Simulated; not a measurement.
Input and command of a plane-wave DFT calculation:

```yaml
crystal:
  lattice:
    - [4.156502406, 0.0, 0.0]
    - [-2.078251203, 3.5996366745, 0.0]
    - [0.0, 0.0, 26.635982507]
  atoms:
    - { symbol: P, position: [0.0, 0.0, 0.3191171941] }
    - { symbol: In, position: [0.3333333333, 0.6666666667, 0.35097044] }
    - { symbol: P, position: [0.3333333333, 0.6666666667, 0.4465301778] }
    - { symbol: In, position: [0.6666666667, 0.3333333333, 0.4758313398] }
    - { symbol: P, position: [0.6666666667, 0.3333333333, 0.5758478243] }
    - { symbol: In, position: [0.0, 0.0, 0.6037862226] }
    - { symbol: Cl, position: [0.0, 0.0, 0.7364814982], spin: 1.0 }
basis:
  ecutwfc: 420
kpoints:
  mp_grid: { grid: [9, 9, 1] }
hamiltonian:
  xc: pbesol
scf:
  occupations: { method: gaussian, width: 0.05 }
output:
  forces: true
  stress: true
  eigenvalues: true
  populations: true
  write_density: true
  write_potential: true
  elf: true
  volumetric_format: npy
magnetization:
  spin_polarized: true
efield:
  axis: 3
  dipole_correction: true
  ramp_width: 0.04
```

```bash
dft run input.yaml --threads 2 --pin off --max-ram 5120MiB --backend cpu --events-out ev --progress --plain --runs-dir out
```

Processor: AMD EPYC 9R45 96-Core Processor (Zen 5), 2 threads, on a host shared with other jobs.

How long does it run, and how much memory does it take?

About 20 s on 2 threads of AMD EPYC 9R45 96-Core Processor (Zen 5), with other jobs on the host, peak memory 0.81 GiB. It solves 38 bands at 12 k points (the mesh reduced by symmetry) with about 7655 plane waves, in 33 SCF iterations.
